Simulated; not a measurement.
# MnPt (P4/mmm): relaxation of cell and atoms with PBEsol

Aim: the relaxation of cell and atoms of MnPt with PBEsol.

Everything below comes from runs of the program. Logs are shortened: lines on timing, memory, paths and dates and some standing lists are left out, and cuts for length are marked.

### 1 The structure

Symmetry: P4/mmm, No. 123, tetragonal system. The conventional cell has a = 2.830 Å, b = 2.830 Å, c = 3.660 Å, α = 90.00°, β = 90.00°, γ = 90.00°. Pt (site symmetry 4/mmm) has 8 Mn at 2.71 Å and 4 Pt at 2.83 Å as nearest neighbours. Around Mn (site symmetry 4/mmm) lie 8 Pt at 2.71 Å and 4 Mn at 2.83 Å.

### 2 Relaxation of cell and atoms, PBEsol, collinear spin, ferromagnetic start

The input, input.yaml:

```yaml
crystal:
  lattice:
    - [2.83, 0.0, 0.0]
    - [0.0, 2.83, 0.0]
    - [0.0, 0.0, 3.66]
  atoms:
    - { symbol: Pt, position: [0.5, 0.5, 0.5] }
    - { symbol: Mn, position: [0.0, 0.0, 0.0], spin: 4.0 }
hamiltonian:
  xc: pbesol
  pseudopotentials: { kind: paw }
magnetization:
  spin_polarized: true
kpoints:
  mp_grid: { grid: [9, 9, 7] }
scf:
  occupations: { method: fermi_dirac, width: 0.05 }
output:
  forces: true
  stress: true
relax:
  f_tol: 0.01
  max_steps: 40
  cell: { stress_tol: 0.05 }
```

Potentials or basis: built-in PAW.

Run with:

```sh
dft run input.yaml --threads 2 --pin off --max-ram 5632MiB --backend cpu --events-out ev --progress --plain --runs-dir out
```

Output:

```text
Warning: RAYON_NUM_THREADS=2 ignored (pool sized by the plan → 2); use --threads N
Engine: dft, x86_64-unknown-linux-gnu
Pseudopotentials: kind: paw
Pseudopotential: Pt, paw, valence charge 18, recommended cutoff 420 eV (normal), Pt.paw
Pseudopotential: Mn, paw, valence charge 15, recommended cutoff 420 eV (normal), Mn.paw
Functional definition: PBEsol
  exchange = pbesol_x
  correlation = pbesol_c
Crystal: 2 atoms, lattice volume = 29.313 Å³
Basis set: ecut = 420 eV, 545 PW (Γ), exchange–correlation on 40×40×50 points (8 copies of the dense FFT grid, shifted against one another)
Bands: 23, of which v1, the nominal top of the filled ones, is band 17 counted from 1 (16 counted from 0)
Symmetry: 16 space group operations
Space group: P4/mmm (ITA 123), of the structure as read, at distance tolerance 3.1e-5 Å
Magnetic group: BNS 123.339 (UNI 999), of the structure as read, at distance tolerance 3.1e-5 Å
k-points: 60 of 567
Non-local potential: Pt, projectors of the file, l = 0: 3, l = 1: 2, l = 2: 2, l = 3: 1
Non-local potential: Mn, projectors of the file, l = 0: 3, l = 1: 2, l = 2: 3, l = 3: 1
PAW form: soft (Blöchl's): semilocal exchange-correlation on the pseudo side does not see the compensation charge
PAW frozen core: Pt, regenerated for the run's functional, and the local potential with it (the file was generated under x = pbe(κ = 0.804, μ = 0.2195149727645171), c = pbe(β = 0.06672455060314922))
PAW frozen core: Mn, regenerated for the run's functional, and the local potential with it (the file was generated under x = pbe(κ = 0.804, μ = 0.2195149727645171), c = pbe(β = 0.06672455060314922))
PAW one-centre angular grid: Pt, 590 points (default); XC on 64 Gauss nodes
PAW one-centre angular grid: Mn, 590 points (default); XC on 64 Gauss nodes
Initial density: superposition of atomic densities (chi_scale 0.1, normalization cell)
Starting moments: Σ|m| = 4 μB on 1 of 2 sites
Initial wavefunctions: pseudopotential atomic-orbital guess
Functional: x = pbesol(κ = 0.804, μ = 0.12345679012345678), c = pbesol(β = 0.046)
SCF iter   1: F=—  HF=-16253.339594 eV  |F-HF|=—  |Δ(HF+E_count)|=         —  Δρ=6.38e-2 (↑4.32e-2 ↓6.38e-2)  dr2=4.22e0  dr2_m=5.32e-2  M=3.897 μB ∫|m|=3.939 μB  β_m=0.30  ethr=3.10e-3  ⟨swp⟩=4.4  Hψ=10109  notcnv=0
Mixer restart at iter 1: flushing history
preconditioner: auto → none  [metal: Δε(μ)=0.009 eV  Ē_g=8.998 eV  σ=0.050 eV  W_gap=0.04  n_scr=6 (ndim 8)  ℏωp=28.3 eV  f_vac=0.000  D(μ)=2.10/eV (n_scr^D=28)  sad-step TF]
SCF iter   2: F=—  HF=-16252.997106 eV  |F-HF|=—  |Δ(HF+E_count)|=   3.42e-1  Δρ=3.98e-2 (↑2.13e-2 ↓3.98e-2)  dr2=1.36e0  dr2_m=3.38e-2  M=3.981 μB ∫|m|=4.027 μB  β_m=0.49  ethr=3.10e-3  ⟨swp⟩=2.0  Hψ=4337  notcnv=0  defer=139
SCF iter   3: F=—  HF=-16252.970868 eV  |F-HF|=—  |Δ(HF+E_count)|=   2.62e-2  Δρ=1.02e-2 (↑1.02e-2 ↓6.51e-3)  dr2=1.41e-2  dr2_m=1.24e-2  M=4.100 μB ∫|m|=4.163 μB  β_m=0.74  ethr=3.10e-3  ⟨swp⟩=2.0  Hψ=4351  notcnv=0  defer=139
SCF iter   4: F=—  HF=-16253.000557 eV  |F-HF|=—  |Δ(HF+E_count)|=         —  Δρ=3.05e-3 (↑1.87e-3 ↓3.05e-3)  dr2=2.73e-3  dr2_m=7.45e-4  M=4.122 μB ∫|m|=4.200 μB  β_m=0.74  ethr=4.28e-5  ⟨swp⟩=2.1  Hψ=6119  notcnv=0  defer=134
Mixer restart at iter 4: flushing history
SCF iter   5: F=—  HF=-16253.001667 eV  |F-HF|=—  |Δ(HF+E_count)|=   1.11e-3  Δρ=5.68e-3 (↑5.68e-3 ↓8.25e-4)  dr2=7.60e-3  dr2_m=2.07e-3  M=4.151 μB ∫|m|=4.231 μB  β_m=0.41  ethr=8.27e-6  ⟨swp⟩=2.0  Hψ=5267  notcnv=0  defer=134  recentre
SCF iter   6: F=—  HF=-16252.999815 eV  |F-HF|=—  |Δ(HF+E_count)|=   1.85e-3  Δρ=1.46e-3 (↑1.05e-3 ↓1.46e-3)  dr2=5.30e-4  dr2_m=2.60e-4  M=4.131 μB ∫|m|=4.210 μB  β_m=0.55  ethr=8.27e-6  ⟨swp⟩=2.0  Hψ=5266  notcnv=0  defer=134
SCF iter   7: F=—  HF=-16252.999789 eV  |F-HF|=—  |Δ(HF+E_count)|=   2.52e-5  Δρ=7.54e-4 (↑7.54e-4 ↓7.03e-4)  dr2=6.41e-4  dr2_m=3.23e-5  M=4.135 μB ∫|m|=4.216 μB  β_m=0.44  ethr=1.61e-6  ⟨swp⟩=2.0  Hψ=4353  notcnv=0  defer=134
SCF iter   8: F=—  HF=-16252.999777 eV  |F-HF|=—  |Δ(HF+E_count)|=   1.27e-5  Δρ=1.27e-4 (↑9.53e-5 ↓1.27e-4)  dr2=2.90e-6  dr2_m=2.76e-6  M=4.135 μB ∫|m|=4.217 μB  β_m=0.72  ethr=1.61e-6  ⟨swp⟩=2.1  Hψ=3613  notcnv=0  defer=134
SCF iter   9: F=—  HF=-16252.999780 eV  |F-HF|=—  |Δ(HF+E_count)|=   3.16e-6  Δρ=4.56e-5 (↑4.56e-5 ↓2.74e-5)  dr2=2.00e-7  dr2_m=3.05e-7  M=4.135 μB ∫|m|=4.216 μB  β_m=0.78  ethr=8.80e-9  ⟨swp⟩=2.1  Hψ=3973  notcnv=0  defer=134
SCF iter  10: F=-16252.999780 eV  HF=-16252.999780 eV  |F-HF|=5.21e-8  |Δ(HF+E_count)|=   4.54e-8  Δρ=1.05e-5 (↑1.05e-5 ↓3.98e-6)  dr2=5.38e-8  dr2_m=4.13e-9  M=4.135 μB ∫|m|=4.216 μB  ethr=3.03e-10  ⟨swp⟩=2.8  Hψ=9723  notcnv=0
SCF 1 converged in 10 iterations: F = -16252.999780 eV  dr2 = 5.38e-8
[... 83 lines left out ...]
SCF iter   5: F=—  HF=-16253.031322 eV  |F-HF|=—  |Δ(HF+E_count)|=   1.26e-7  Δρ=5.02e-6 (↑4.09e-6 ↓5.02e-6)  dr2=6.03e-9  dr2_m=4.02e-9  M=4.353 μB ∫|m|=4.401 μB  β_m=0.76  ethr=1.53e-10  ⟨swp⟩=2.1  Hψ=4121  notcnv=0
SCF iter   6: F=-16253.031322 eV  HF=-16253.031322 eV  |F-HF|=1.50e-8  |Δ(HF+E_count)|=   9.65e-8  Δρ=5.11e-6 (↑1.74e-6 ↓5.11e-6)  dr2=1.67e-8  dr2_m=1.21e-9  M=4.353 μB ∫|m|=4.401 μB  ethr=1.83e-11  ⟨swp⟩=2.1  Hψ=9968  notcnv=0
SCF 7 converged in 6 iterations: F = -16253.031322 eV  dr2 = 1.67e-8
relax step   7: F+E_penalty+E_count = -16253.03132229 eV  Δ(F+E_penalty+E_count) = -8.664e-6 eV  max|allowed force component| = 3.789e-28 eV/Å  Δτ_max = 0.0000 Å  P = -0.001 GPa  Ω = 28.915 Å³  energy of the carried Pulay correction = +1.260e-4 eV  (6 SCF iters, dr2 threshold 8.64e-8 eV, accepted)
Basis set: ecut = 420 eV, 575 PW (Γ), exchange–correlation on 40×40×48 points (8 copies of the dense FFT grid, shifted against one another)
Initial wavefunctions: pseudopotential atomic-orbital guess (no wavefunctions were taken with the density)
iter 1 solved again at ethr=7.34e-9 eV; its pass at ethr=3.10e-3 eV (dr2=2.42e-6 eV) is discarded
SCF iter   1: F=—  HF=-16253.031179 eV  |F-HF|=—  |Δ(HF+E_count)|=         —  Δρ=8.29e-5 (↑7.05e-5 ↓8.29e-5)  dr2=1.30e-6  dr2_m=2.22e-7  M=4.353 μB ∫|m|=4.401 μB  β_m=0.65  ethr=7.34e-9  ⟨swp⟩=3.2  Hψ=18882  notcnv=0
SCF iter   2: F=—  HF=-16253.031179 eV  |F-HF|=—  |Δ(HF+E_count)|=   6.32e-7  Δρ=3.74e-5 (↑3.74e-5 ↓2.64e-5)  dr2=3.93e-7  dr2_m=9.14e-8  M=4.353 μB ∫|m|=4.401 μB  β_m=0.47  ethr=3.93e-9  ⟨swp⟩=2.0  Hψ=3823  notcnv=0
SCF iter   3: F=—  HF=-16253.031180 eV  |F-HF|=—  |Δ(HF+E_count)|=   2.06e-7  Δρ=2.01e-5 (↑2.01e-5 ↓1.61e-5)  dr2=5.56e-8  dr2_m=2.24e-8  M=4.353 μB ∫|m|=4.401 μB  β_m=0.47  ethr=1.19e-9  ⟨swp⟩=2.0  Hψ=4151  notcnv=0
SCF iter   4: F=—  HF=-16253.031180 eV  |F-HF|=—  |Δ(HF+E_count)|=   9.17e-8  Δρ=8.28e-6 (↑8.28e-6 ↓8.08e-6)  dr2=6.25e-9  dr2_m=5.62e-9  M=4.353 μB ∫|m|=4.401 μB  β_m=0.62  ethr=1.69e-10  ⟨swp⟩=2.0  Hψ=3611  notcnv=0
SCF iter   5: F=—  HF=-16253.031180 eV  |F-HF|=—  |Δ(HF+E_count)|=   6.40e-8  Δρ=5.79e-6 (↑5.79e-6 ↓4.87e-6)  dr2=4.85e-9  dr2_m=5.36e-9  M=4.353 μB ∫|m|=4.401 μB  β_m=0.79  ethr=1.90e-11  ⟨swp⟩=2.0  Hψ=4196  notcnv=0
SCF iter   6: F=—  HF=-16253.031180 eV  |F-HF|=—  |Δ(HF+E_count)|=   4.07e-8  Δρ=3.69e-6 (↑3.69e-6 ↓1.33e-6)  dr2=1.35e-9  dr2_m=1.47e-9  M=4.353 μB ∫|m|=4.401 μB  β_m=0.83  ethr=1.47e-11  ⟨swp⟩=2.0  Hψ=4555  notcnv=0
SCF iter   7: F=—  HF=-16253.031180 eV  |F-HF|=—  |Δ(HF+E_count)|=   1.18e-7  Δρ=5.88e-7 (↑5.88e-7 ↓1.59e-7)  dr2=1.12e-10  dr2_m=1.75e-11  M=4.353 μB ∫|m|=4.401 μB  β_m=0.76  ethr=4.09e-12  ⟨swp⟩=2.0  Hψ=3839  notcnv=0
SCF iter   8: F=—  HF=-16253.031180 eV  |F-HF|=—  |Δ(HF+E_count)|=  1.46e-11  Δρ=1.19e-7 (↑1.19e-7 ↓6.37e-8)  dr2=4.47e-12  dr2_m=1.10e-12  M=4.353 μB ∫|m|=4.401 μB  β_m=0.86  ethr=1.00e-12  ⟨swp⟩=1.6  Hψ=3132  notcnv=0
SCF iter   9: F=-16253.031180 eV  HF=-16253.031180 eV  |F-HF|=3.64e-12  |Δ(HF+E_count)|=  1.09e-11  Δρ=6.14e-8 (↑6.14e-8 ↓5.58e-8)  dr2=3.40e-12  dr2_m=1.21e-13  M=4.353 μB ∫|m|=4.401 μB  ethr=1.00e-12  ⟨swp⟩=3.2  Hψ=10028  notcnv=0
SCF 8 converged in 9 iterations: F = -16253.031180 eV  dr2 = 3.40e-12
relax step   8: F+E_penalty+E_count = -16253.03117964 eV  Δ(F+E_penalty+E_count) = +1.426e-4 eV  max|allowed force component| = 3.753e-28 eV/Å  Δτ_max = 0.0000 Å  P = +0.004 GPa  Ω = 28.915 Å³  stress off target by 4.36e-3 GPa  SCF on the basis re-selected at this cell (its energy is not comparable with the rows above)  (9 SCF iters)
basis re-selected at this cell: Δ(F+E_penalty+E_count) = +1.426e-4 eV, ΔP = +0.004 GPa vs the last step (what re-selecting the basis moved, of the pressure what is left beyond the Pulay correction that the steps carried, after the strain that the cell walked since its last selection, with what the two solves' SCF thresholds leave and, on support functions, any second-order correction that the steps lacked; it is no measure of the basis error at this ecutwfc). The dense FFT grid was sized anew with the basis: this SCF ran on 20×20×24 points, the steps before it on 20×20×25, so part of this shift can come from that change (see relax.cell in the input reference). This SCF's stress stands 4.36e-3 GPa from its target on what of the cell is left free (relax.cell.stress_tol is 5.00e-2 GPa) and its largest allowed force component is 3.75e-28 eV/Å (relax.f_tol is 1.00e-2 eV/Å): within both
SCF converged after 9 iterations
Magnetization: 4.3528 μB (18.6764 up, 14.3236 down)
Absolute magnetization: 4.4015 μB (∫|ρ↑−ρ↓|, with the PAW one-centre terms)
Spin contamination: 0.0694 ħ² per cell (⟨S²⟩ above its minimum at these occupations)
Per-site moments (μB) at R_I (Å): [(0.4494030976373975, 1.103630807833667), (3.770801683941629, 1.103630807833667)]
Free energy (F): -16253.031180 eV
Harris-Foulkes:  -16253.031180 eV  (|F-HF|=3.64e-12)
Internal energy: -16253.022321 eV  (E = F + TS)
E sigma→0 (E₀):  -16253.026750 eV
Entropy (-TS):   -0.008858 eV (-4.429 meV/atom)
Fermi energy:    19.741402 eV
--- Per-component energies (eV) ---
  E_band       = -364.058116
  E_kinetic    = 940.061048
  E_local      = -3312.238196  (includes V_loc(G=0)·N_el)
  E_nonlocal   = 451.277138
  E_hartree    = 1298.532228
  E_xc         = -372.735808
  E_vxc        = -446.842049  (∫ρ·V_xc dr)
  E_paw        = -10589.938547  (= ΣΔE_a)
  E_vpaw       = -593.380804  (= ΣTr[D̂ρ^β])
  E_aug_tail   = 0.000169  (compensation charges beyond the density's cutoff)
  E_ewald      = -4668.436985
  E_core_change = 0.456631  (= ΣΔE_core)
  E_smearing   = -0.008858  (= −TS)
  E_closure    = 0.000000  (closes the sum)
  Σ components = -16253.031180   (vs F -16253.031180, Δ=0.00e0)
--- Forces (eV/Å), atoms counted from 1 ---
  atom   1  Pt    -0.00000000    -0.00000000     0.00000000
  atom   2  Mn     0.00000000     0.00000000     0.00000000
  max |Σ_I F_I| component: 6.44e-28 eV/Å
--- Stress (GPa, compression-positive) ---
        0.004357      -0.000000      -0.000000
       -0.000000       0.004357      -0.000000
       -0.000000      -0.000000       0.002538
  P = ⅓ Tr σ = 0.0038 GPa (0.038 kbar)
--- Relaxed structure (7 steps of the walk, 6 accepted, 1 SCFs on fresh bases) ---
  F+E_penalty+E_count = -16253.03117964 eV   max|allowed force component| = 3.753e-28 eV/Å   (the final SCF, on the basis selected at the relaxed cell)
  cell:  # Å, volume = 28.9146 Å³
    - [2.9017361084033224, 6.131714651979577e-34, 0.0]
    - [6.131714651979577e-34, 2.9017361084033224, 0.0]
    - [0.0, 0.0, 3.4340041597110162]
  atoms:
    - { symbol: Pt, position: [0.5, 0.5, 0.5000000000000001] }
    - { symbol: Mn, position: [-1.905447266850929e-33, -2.67896408659485e-34, 0.0] }
```

Run time: 19 s. Hardware: 2 threads of Intel Xeon Platinum 8488C (Sapphire Rapids), shared host; peak memory 0.42 GiB.

What came out:

| Item | Value |
| --- | --- |
| Free energy | -16253.0312 eV |
| Relaxed volume | 14.46 Å³/atom |
| Relaxed cell | a = 2.902 Å, b = 2.902 Å, c = 3.434 Å, α = 90.00°, β = 90.00°, γ = 90.00° |
| Space group after relaxing (to 0.05 Å) | P4/mmm (No. 123) |
| Energy gained by relaxing | 15.7 meV/atom |
| Ionic steps | 7 |
| Pressure after relaxing | 0.0 GPa |
| Net moment | 4.35 μB per cell |
| Absolute moment | 4.40 μB per cell |
| Site moments | Pt +0.45; Mn +3.77 μB |

Step by step:
```csv
step,energy change (eV),largest force (eV/Å),volume (Å³)
1,0.0000,0.0000,29.31
2,-0.0148,0.0000,28.27
3,-0.0224,0.0000,28.64
4,-0.0308,0.0000,28.93
5,-0.0315,0.0000,28.90
6,-0.0315,0.0000,28.91
7,-0.0314,0.0000,28.91
```

Final structure:
```xyz
2
Lattice="2.9017 0.0000 0.0000 0.0000 2.9017 0.0000 0.0000 0.0000 3.4340" Properties=species:S:1:pos:R:3 pbc="T T T"
Pt    1.4509    1.4509    1.7170
Mn    0.0000    0.0000    0.0000
```

Caveat: the plane-wave basis is chosen anew once the cell has moved, so the energies of steps on either side of that aren't comparable; the PAW data sets come from PBE, with cores solved anew for the run's functional, which leaves a small shift of forces and pressure.
